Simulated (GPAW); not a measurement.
# TmCd (Pm-3m) in GPAW: convergence with k mesh

Aim: find how far k mesh must go before the results for TmCd settle, at PBE. This setting moves, with any that are tied to it; all else stays.

All numbers are computed with GPAW 26.7.0; they aren't measurements. Logs are shortened: lines on timing, memory, paths and dates and some standing lists are left out, and cuts for length are marked. The log counts tension as positive stress, the text compression.

### Step 1. Starting point

Symmetry: Pm-3m, No. 221, cubic system. Conventional cell: a = 3.645 Å, b = 3.645 Å, c = 3.645 Å, α = 90.00°, β = 90.00°, γ = 90.00°. Around Tm (site symmetry m-3m) lie 8 Cd at 3.16 Å. Around Cd (site symmetry m-3m) lie 8 Tm at 3.16 Å.

### Step 2. With k mesh 2 × 2 × 2

Input file run.py:

```python
from ase.dft.bandgap import bandgap
from ase.io import read, write
from ase.units import GPa
from gpaw import GPAW, PW

atoms = read('POSCAR')
atoms.set_initial_magnetic_moments([2.0, 0.0])

calc = GPAW(mode=PW(800),
            xc='PBE',
            kpts={'size': (2, 2, 2), 'gamma': True},
            occupations={'name': 'fermi-dirac', 'width': 0.05},
            nbands=32,
            convergence={'density': 1e-05, 'energy': 1e-05},
            maxiter=100,
            txt='gpaw.txt')
atoms.calc = calc
energy = atoms.get_potential_energy()
forces = atoms.get_forces()
stress = atoms.get_stress()
calc.write('gs.gpw')
write('result.traj', atoms)
print(f'Energy: {energy:.6f} eV')
print('Forces (eV/A):')
print(forces.round(4))
print('Stress (GPa):', (stress / GPa).round(3))
print('Moments:', calc.get_magnetic_moments().round(3))
print('Fermi level:', round(calc.get_fermi_level(), 4), 'eV')
print(f'Gap: {bandgap(calc)[0]:.4f} eV, direct: {bandgap(calc, direct=True)[0]:.4f} eV')
```

Input file POSCAR:

```
TmCd
1.0
    3.6450000000      0.0000000000      0.0000000000
    0.0000000000      3.6450000000      0.0000000000
    0.0000000000      0.0000000000      3.6450000000
Tm Cd
1 1
Direct
    0.5000000000      0.5000000000      0.5000000000
    0.0000000000      0.0000000000      0.0000000000
```

Potentials or basis: GPAW PAW data sets (gpaw-data 1.2.1), pw.

On the command line:

```
$ OMP_NUM_THREADS=1 python run.py
```

gpaw.txt:

```text
__  _  _
 | _ |_)|_||  |
 |__||  | ||/\| - 26.7.0

Input parameters:
  mode=PW(ecut=800.0),
  convergence={'density': 1e-05, 'energy': 1e-05},
  kpts=MonkhorstPack(size=(2, 2, 2), gamma=True),
  maxiter=100,
  nbands=32,
  occupations=Occupations(name='fermi-dirac', width=0.05),
  xc=XC(name='PBE')

Diagonalizing LCAO Hamiltonian
Converting LCAO to pw mode
   .--------.
  /|        |
 * |        |
 | |  Tm    |
 | .--------.
 |/        /
 Cd-------*

Atoms  # Å, Bohr magnetons
|   | symbol |        x |        y |        z |    initial magnetic moments |
|---|--------|----------|----------|----------|-----------------------------|
| 0 |     Tm | 1.822500 | 1.822500 | 1.822500 | ( 0.0000,  0.0000,  2.0000) |
| 1 |     Cd | 0.000000 | 0.000000 | 0.000000 | ( 0.0000,  0.0000,  0.0000) |

Unit cell  # Å
| periodic |        x |        y |        z |  lengths |    angles |
|----------|----------|----------|----------|----------|-----------|
|      yes | 3.645000 | 0.000000 | 0.000000 | 3.645000 | 90.000000 |
|      yes | 0.000000 | 3.645000 | 0.000000 | 3.645000 | 90.000000 |
|      yes | 0.000000 | 0.000000 | 3.645000 | 3.645000 | 90.000000 |

Number of symmetries: 48
Symmetry operations  # r_c * U_cc + t_c -> r_c
|    | kind |            matrix            |
|----|------|------------------------------|
|  0 |  E   |  1, 0, 0,  0, 1, 0,  0, 0, 1 |
|  1 |  σ   |  1, 0, 0,  0, 1, 0,  0, 0,-1 |
|  2 |  σ   |  1, 0, 0,  0, 0, 1,  0, 1, 0 |
|  3 |  C4  |  1, 0, 0,  0, 0, 1,  0,-1, 0 |
|  4 |  C4  |  1, 0, 0,  0, 0,-1,  0, 1, 0 |
|  5 |  σ   |  1, 0, 0,  0, 0,-1,  0,-1, 0 |
|  6 |  σ   |  1, 0, 0,  0,-1, 0,  0, 0, 1 |
|  7 |  C2  |  1, 0, 0,  0,-1, 0,  0, 0,-1 |
|  8 |  σ   |  0, 1, 0,  1, 0, 0,  0, 0, 1 |
|  9 |  C2  |  0, 1, 0,  1, 0, 0,  0, 0,-1 |
| 10 |  C3  |  0, 1, 0,  0, 0, 1,  1, 0, 0 |
| 11 |  S6  |  0, 1, 0,  0, 0, 1, -1, 0, 0 |
| 12 |  S6  |  0, 1, 0,  0, 0,-1,  1, 0, 0 |
| 13 |  C3  |  0, 1, 0,  0, 0,-1, -1, 0, 0 |
| 14 |  C4  |  0, 1, 0, -1, 0, 0,  0, 0, 1 |
| 15 |  S4  |  0, 1, 0, -1, 0, 0,  0, 0,-1 |
| 16 |  C3  |  0, 0, 1,  1, 0, 0,  0, 1, 0 |
| 17 |  S6  |  0, 0, 1,  1, 0, 0,  0,-1, 0 |
| 18 |  σ   |  0, 0, 1,  0, 1, 0,  1, 0, 0 |
| 19 |  C4  |  0, 0, 1,  0, 1, 0, -1, 0, 0 |
| 20 |  C2  |  0, 0, 1,  0,-1, 0,  1, 0, 0 |
| 21 |  S4  |  0, 0, 1,  0,-1, 0, -1, 0, 0 |
| 22 |  S6  |  0, 0, 1, -1, 0, 0,  0, 1, 0 |
| 23 |  C3  |  0, 0, 1, -1, 0, 0,  0,-1, 0 |
| 24 |  S6  |  0, 0,-1,  1, 0, 0,  0, 1, 0 |
| 25 |  C3  |  0, 0,-1,  1, 0, 0,  0,-1, 0 |
| 26 |  C4  |  0, 0,-1,  0, 1, 0,  1, 0, 0 |
| 27 |  σ   |  0, 0,-1,  0, 1, 0, -1, 0, 0 |
| 28 |  S4  |  0, 0,-1,  0,-1, 0,  1, 0, 0 |
| 29 |  C2  |  0, 0,-1,  0,-1, 0, -1, 0, 0 |
| 30 |  C3  |  0, 0,-1, -1, 0, 0,  0, 1, 0 |
| 31 |  S6  |  0, 0,-1, -1, 0, 0,  0,-1, 0 |
| 32 |  C4  |  0,-1, 0,  1, 0, 0,  0, 0, 1 |
| 33 |  S4  |  0,-1, 0,  1, 0, 0,  0, 0,-1 |
| 34 |  S6  |  0,-1, 0,  0, 0, 1,  1, 0, 0 |
| 35 |  C3  |  0,-1, 0,  0, 0, 1, -1, 0, 0 |
| 36 |  C3  |  0,-1, 0,  0, 0,-1,  1, 0, 0 |
| 37 |  S6  |  0,-1, 0,  0, 0,-1, -1, 0, 0 |
| 38 |  σ   |  0,-1, 0, -1, 0, 0,  0, 0, 1 |
| 39 |  C2  |  0,-1, 0, -1, 0, 0,  0, 0,-1 |
| 40 |  σ   | -1, 0, 0,  0, 1, 0,  0, 0, 1 |
| 41 |  C2  | -1, 0, 0,  0, 1, 0,  0, 0,-1 |
| 42 |  C2  | -1, 0, 0,  0, 0, 1,  0, 1, 0 |
| 43 |  S4  | -1, 0, 0,  0, 0, 1,  0,-1, 0 |
| 44 |  S4  | -1, 0, 0,  0, 0,-1,  0, 1, 0 |
| 45 |  C2  | -1, 0, 0,  0, 0,-1,  0,-1, 0 |
| 46 |  C2  | -1, 0, 0,  0,-1, 0,  0, 0, 1 |
| 47 |  i   | -1, 0, 0,  0,-1, 0,  0, 0,-1 |

BZ-sampling:
  Number of BZ points: 8
  Number of IBZ points: 4

  Monkhorst-Pack size: [2, 2, 2]
  Monkhorst-Pack shift: [0.25, 0.25, 0.25]

K-points  # in reciprocal-cell coordinates
|   |                                coordinates |     weight |
|---|--------------------------------------------|------------|
| 0 | (  0.00000000,   0.00000000,   0.00000000) | 0.12500000 |
| 1 | (  0.50000000,   0.00000000,   0.00000000) | 0.37500000 |
| 2 | (  0.50000000,   0.50000000,   0.00000000) | 0.37500000 |
| 3 | (  0.50000000,   0.50000000,   0.50000000) | 0.12500000 |

Plane wave coefficients: 2517
Cutoff: 800.0 eV

Spin-components: 2 (collinear spins)
Bands:           32
Projectors:      14
Spin-degeneracy: 1
Datatype:        complex128

Parallelization:
  kpt:    1
  domain: 1
  band:   1

Density:
  Valence electrons: 35.0
  Components: 2
  Grid points: [24 24 24]
  Charge: 0.0  # |e|

Potential:
  Grid points: [24 24 24]

species:
  Tm:
    name:    Thulium
    Z:       69.0
    valence: 23
    core:    46
    charge:  0.0  # [|e|]
    compensation charges:
      type: gauss
      rc: 0.35  # [Å]
      lmax: 2
    cutoffs:
      filter: 1.17  # [Å]
      core: 1.68  # [Å]
    projectors
    | kind |    occ | energy [eV] | rcut [Å] |
    |------|--------|-------------|----------|
    |   5s |  2.000 |     -53.378 |    1.164 |
    |   6s |  2.000 |      -3.876 |    1.164 |
    |   5p |  6.000 |     -26.904 |    1.164 |
    |   6p |  0.000 |      -1.121 |    1.164 |
    |   5d |  0.000 |      -0.790 |    1.164 |
    |   4f | 13.000 |      -3.087 |    1.164 |
    |    d |        |      26.422 |    1.164 |
    |    f |        |      24.124 |    1.164 |

    Using partial waves for Tm as LCAO basis

  Cd:
    name:    Cadmium
    Z:       48.0
    valence: 12
    core:    36
    charge:  0.0  # [|e|]
    compensation charges:
      type: gauss
      rc: 0.38  # [Å]
      lmax: 2
    cutoffs:
      filter: 2.12  # [Å]
      core: 2.62  # [Å]
    projectors
    | kind |    occ | energy [eV] | rcut [Å] |
    |------|--------|-------------|----------|
    |   5s |  2.000 |      -5.655 |    1.191 |
    |   5p |  0.000 |      -1.186 |    1.228 |
    |   4d | 10.000 |     -11.739 |    1.164 |
    |    s |        |      21.556 |    1.191 |
    |    p |        |      26.026 |    1.228 |
    |    d |        |      15.473 |    1.164 |

    Using partial waves for Cd as LCAO basis

Reference energy: -521361.312984  # eV

eigensolver:
  PPCG
  Converge bands: occupied
  niter=2

density mixing:
  MSR1-Mixer
  Pratt-step length: 0.05
  Maximum mixing coefficient: 0.75
  Old densities: 10
  SVD Regularization: 0.005
  Good broyden scale: 1.0
  Trust region scale: 1.0
  Backstep threshold: 4.0
  History deletion threshold: 6.0
  Fourier metric: weight=20.0, sigma=0.015

occupation numbers:
  Fermi-Dirac:
    width: 0.0500  # eV

poisson solver:
  ecut: 6400.0  # eV

xc functional:
  name: PBE with 2 nearest neighbor stencil

convergence criteria:
- Maximum integral of absolute [dens]ity change: 1e-05 electrons / valence electron
- Maximum [total energy] change in last 3 cyles: 1e-05 eV / valence electron
- Maximum integral of absolute [eigenst]ate change: 4e-08 eV^2 / valence electron
maximum number of iterations: 100

SCF iterations
|iter     | |      energy | eigst |  dens |  magmom |
|---------|-|-------------|-------|-------|---------|
|iter:   1| |  -16.272546 | +0.02 |       |  +1.8285|
|iter:   2| |  -10.666739 | -1.64 | -0.79 |  +1.7492|
|iter:   3| |  -68.959090 | +0.10 | -0.85 |  +0.8961|
|iter:   4| |  -10.625429 | -0.40 | -0.21 |  +1.0342|
|iter:   5| |   -4.011689 | -1.01 | -0.44 |  +1.4452|
|iter:   6| |   -3.770660 | -1.76 | -1.06 |  +1.2713|
|iter:   7| |   -3.383364 | -2.50 | -1.07 |  +1.3410|
|iter:   8| |   -3.961009 | -2.30 | -1.44 |  +1.2575|
|iter:   9| |   -3.693485 | -1.85 | -0.96 |  +1.4075|
|iter:  10| |   -3.381373 | -2.46 | -1.10 |  +1.2925|
|iter:  11| |   -3.423211 | -2.84 | -1.52 |  +1.3033|
[... 4 lines left out ...]
|iter:  16| |   -3.389134 | -3.61 | -1.79 |  +1.3474|
|iter:  17| |   -3.381108 | -3.27 | -1.48 |  +1.3200|
|iter:  18| |   -3.355522 | -3.94 | -1.61 |  +1.3241|
|iter:  19| |   -3.357563 | -5.24 | -1.98 |  +1.3930|
|iter:  20| |   -3.358033 | -4.89 | -2.04 |  +1.4589|
|iter:  21| |   -3.358535 | -5.95 | -2.39 |  +1.4790|
|iter:  22| |   -3.359539 | -5.30 | -2.45 |  +1.5286|
|iter:  23| |   -3.360469 | -5.09 | -2.70 |  +1.5878|
|iter:  24| |   -3.360846 | -5.29 | -3.09 |  +1.6402|
|iter:  25| |   -3.360924 | -6.83 | -3.05 |  +1.6437|
|iter:  26| |   -3.360946c| -7.05 | -3.36 |  +1.6379|
|iter:  27| |   -3.360959c| -8.07c| -3.99 |  +1.6379|
|iter:  28| |   -3.360962c| -8.77c| -4.45 |  +1.6374|
|iter:  29| |   -3.360964c| -8.10c| -4.91 |  +1.6373|
|iter:  30| |   -3.360964c| -8.96c| -5.45c|  +1.6373|

Converged in 30 steps
Energy contributions relative to reference atoms: (reference = -521361.312984)

Energy contributions:
  Kinetic:         -32.679950
  Coulomb:          32.548296
  Zero:              0.575708
  External:          0.000000
  Xc:               -3.740047
  Entropy:          -0.129941
  Spinorbit:         0.000000
  ----------------------------
  Free energy:      -3.425934
  Extrapolated:     -3.360964

dipole moment: (-12.200236, -12.200236, -12.200236)  # |e|*Ang

Total magnetic moment: (0.000000, 0.000000, 1.637349)

Local magnetic moments
|        x |        y |        z |
|----------|----------|----------|
| 0.000000 | 0.000000 | 1.272500 |  # Tm   0
| 0.000000 | 0.000000 | 0.034178 |  # Cd   1

Fermi level: 8.390
Eigenvalues  # (at kpt = [0.000, 0.000, 0.000])
| band index |      eig [eV] | occ [0-1] |      eig [eV] | occ [0-1] |
|------------|---------------|-----------|---------------|-----------|
|          0 |       -41.895 |     1.000 |       -41.336 |     1.000 |
|        ... |               |           |               |           |
|          9 |         1.155 |     1.000 |         1.436 |     1.000 |
|         10 |         7.275 |     1.000 |         8.256 |     0.937 |
|         11 |         7.275 |     1.000 |         8.256 |     0.937 |
|         12 |         7.275 |     1.000 |         8.256 |     0.937 |
|         13 |         7.289 |     1.000 |         8.269 |     0.920 |
|         14 |         7.289 |     1.000 |         8.269 |     0.920 |
[... 8 lines left out ...]
|         23 |        14.084 |     0.000 |        14.241 |     0.000 |
|         24 |        14.084 |     0.000 |        14.241 |     0.000 |
|        ... |               |           |               |           |
|         31 |        28.200 |     0.000 |        28.416 |     0.000 |

No gap
No difference between direct/indirect transitions

Forces  # eV/Ang
|       x |       y |       z |
|---------|---------|---------|
| 0.00000 | 0.00000 | 0.00000 |  # Tm   0
| 0.00000 | 0.00000 | 0.00000 |  # Cd   1

Stress tensor  # eV/Ang^3
|         x |         y |         z |
|-----------|-----------|-----------|
| -0.033286 |  0.000000 |  0.000000 |
|  0.000000 | -0.033286 |  0.000000 |
|  0.000000 |  0.000000 | -0.033286 |

# Writing to gs.gpw (mode='')
```

Wall time 46 s (1 thread of Arm Neoverse V1, shared host); peak memory 0.19 GiB.

What came out:

| Property | Result |
| --- | --- |
| Free energy | -3.4259 eV |
| Pressure | 5.3 GPa |
| Band gap on the k mesh | none (metal or under the smearing width) |
| Net moment | 1.64 μB per cell |
| Site moments | Tm +1.27; Cd +0.03 μB |

### Step 3. With k mesh 3 × 3 × 3

Changes to run.py since step 2:

```diff
@@ -10,3 +10,3 @@
             xc='PBE',
-            kpts={'size': (2, 2, 2), 'gamma': True},
+            kpts={'size': (3, 3, 3), 'gamma': True},
             occupations={'name': 'fermi-dirac', 'width': 0.05},
```

POSCAR is that of step 2.

Potentials or basis: GPAW PAW data sets (gpaw-data 1.2.1), pw.

On the command line:

```
$ OMP_NUM_THREADS=1 python run.py
```

Wall time 34 s (1 thread of Arm Neoverse V1, shared host); peak memory 0.19 GiB.

Results:

```
Free energy            : -3.0027 eV
Pressure               : 4.9 GPa
Band gap on the k mesh : none (metal or under the smearing width)
Net moment             : 1.51 μB per cell
Site moments           : Tm +1.35; Cd +0.02 μB
```

### Step 4. With k mesh 4 × 4 × 4

Changes to run.py since step 3:

```diff
@@ -10,3 +10,3 @@
             xc='PBE',
-            kpts={'size': (3, 3, 3), 'gamma': True},
+            kpts={'size': (4, 4, 4), 'gamma': True},
             occupations={'name': 'fermi-dirac', 'width': 0.05},
```

POSCAR is that of step 3.

On the command line:

```
$ OMP_NUM_THREADS=1 python run.py
```

Run time: 69 s. Hardware: 1 thread of Arm Neoverse V1, shared host; peak memory 0.21 GiB.

It converged, with:

| Item | Value |
| --- | --- |
| Free energy | -3.1201 eV |
| Pressure | 6.3 GPa |
| Band gap on the k mesh | none (metal or under the smearing width) |
| Net moment | 1.10 μB per cell |
| Site moments | Tm +1.17; Cd -0.01 μB |

### Step 5. With k mesh 5 × 5 × 5

Changes to run.py since step 4:

```diff
@@ -10,3 +10,3 @@
             xc='PBE',
-            kpts={'size': (4, 4, 4), 'gamma': True},
+            kpts={'size': (5, 5, 5), 'gamma': True},
             occupations={'name': 'fermi-dirac', 'width': 0.05},
```

POSCAR is that of step 4.

On the command line:

```
$ OMP_NUM_THREADS=1 python run.py
```

Wall time 68 s (1 thread of Arm Neoverse V1, shared host); peak memory 0.21 GiB.

The run converged. Its results:

```yaml
Free_energy: -3.3059 eV
Pressure: 6.2 GPa
Band_gap_on_the_k_mesh: none (metal or under the smearing width)
Net_moment: 1.24 μB per cell
Site_moments: Tm +1.24; Cd -0.00 μB
```

### Step 6. With k mesh 6 × 6 × 6

Changes to run.py since step 5:

```diff
@@ -10,3 +10,3 @@
             xc='PBE',
-            kpts={'size': (5, 5, 5), 'gamma': True},
+            kpts={'size': (6, 6, 6), 'gamma': True},
             occupations={'name': 'fermi-dirac', 'width': 0.05},
```

POSCAR is that of step 5.

Potentials or basis: GPAW PAW data sets (gpaw-data 1.2.1), pw.

On the command line:

```
$ OMP_NUM_THREADS=1 python run.py
```

Run time: 2.1 min. Hardware: 1 thread of Arm Neoverse V1, shared host; peak memory 0.24 GiB.

It converged, with:

```
Free energy            : -3.2744 eV
Pressure               : 6.1 GPa
Band gap on the k mesh : none (metal or under the smearing width)
Net moment             : 1.25 μB per cell
Site moments           : Tm +1.25; Cd -0.00 μB
```

### Step 7. With k mesh 7 × 7 × 7

Changes to run.py since step 6:

```diff
@@ -10,3 +10,3 @@
             xc='PBE',
-            kpts={'size': (6, 6, 6), 'gamma': True},
+            kpts={'size': (7, 7, 7), 'gamma': True},
             occupations={'name': 'fermi-dirac', 'width': 0.05},
```

POSCAR is that of step 6.

On the command line:

```
$ OMP_NUM_THREADS=1 python run.py
```

It took 1.9 min on 1 thread of Arm Neoverse V1, shared host; peak memory 0.24 GiB.

The run converged. Its results:

```yaml
Free_energy: -3.2560 eV
Pressure: 6.2 GPa
Band_gap_on_the_k_mesh: none (metal or under the smearing width)
Net_moment: 1.30 μB per cell
Site_moments: Tm +1.27; Cd +0.00 μB
```

### Step 8. With k mesh 8 × 8 × 8

Changes to run.py since step 7:

```diff
@@ -10,3 +10,3 @@
             xc='PBE',
-            kpts={'size': (7, 7, 7), 'gamma': True},
+            kpts={'size': (8, 8, 8), 'gamma': True},
             occupations={'name': 'fermi-dirac', 'width': 0.05},
```

POSCAR is that of step 7.

On the command line:

```
$ OMP_NUM_THREADS=1 python run.py
```

It took 3.2 min on 1 thread of Arm Neoverse V1, shared host; peak memory 0.29 GiB.

Results (log left out):

```yaml
Free_energy: -3.2531 eV
Pressure: 6.2 GPa
Band_gap_on_the_k_mesh: none (metal or under the smearing width)
Net_moment: 1.26 μB per cell
Site_moments: Tm +1.24; Cd -0.00 μB
```

### Step 9. With k mesh 10 × 10 × 10

Changes to run.py since step 8:

```diff
@@ -10,3 +10,3 @@
             xc='PBE',
-            kpts={'size': (8, 8, 8), 'gamma': True},
+            kpts={'size': (10, 10, 10), 'gamma': True},
             occupations={'name': 'fermi-dirac', 'width': 0.05},
```

POSCAR is that of step 8.

Potentials or basis: GPAW PAW data sets (gpaw-data 1.2.1), pw.

On the command line:

```
$ OMP_NUM_THREADS=1 python run.py
```

Run time: 5.3 min. Hardware: 1 thread of Arm Neoverse V1, shared host; peak memory 0.36 GiB.

Results (log left out):

```
Free energy            : -3.2654 eV
Pressure               : 6.2 GPa
Band gap on the k mesh : none (metal or under the smearing width)
Net moment             : 1.23 μB per cell
Site moments           : Tm +1.24; Cd -0.00 μB
```

### Step 10. Summary

```csv
k mesh,"energy less the tightest run, at zero smearing (meV/atom)",pressure (GPa),largest site moment (μB),SCF cycles,CPU time (s),peak memory (GiB)
2 × 2 × 2,-80.99,5.33,1.27,30,46,0.19
3 × 3 × 3,129.43,4.90,1.35,22,34,0.19
4 × 4 × 4,69.84,6.28,1.17,23,69,0.21
5 × 5 × 5,-20.38,6.22,1.24,23,68,0.21
6 × 6 × 6,-3.96,6.07,1.25,22,120,0.24
7 × 7 × 7,4.83,6.21,1.27,21,120,0.24
8 × 8 × 8,6.43,6.21,1.24,21,190,0.29
10 × 10 × 10,0.00,6.16,1.24,22,320,0.36
```

Against the tightest run, the pressure stays within 0.1 GPa from 5 × 5 × 5 on; the largest site moment stays within 0.02 μB from 8 × 8 × 8 on. Not settled before the last step: the energy (to 1 meV/atom). Meshes of other sizes hit other points, so gaps and Fermi surfaces needn't settle smoothly. The tightest run that finished is the yardstick and may itself not be fully converged.

Caveats: one-centre terms of the f shell are cut off; the magnetic or orbital state may not be the lowest; spin-orbit coupling is left out, which moves the levels of the heavy elements; without U or exact exchange the f levels are misplaced, which can close gaps and shift moments and volumes.
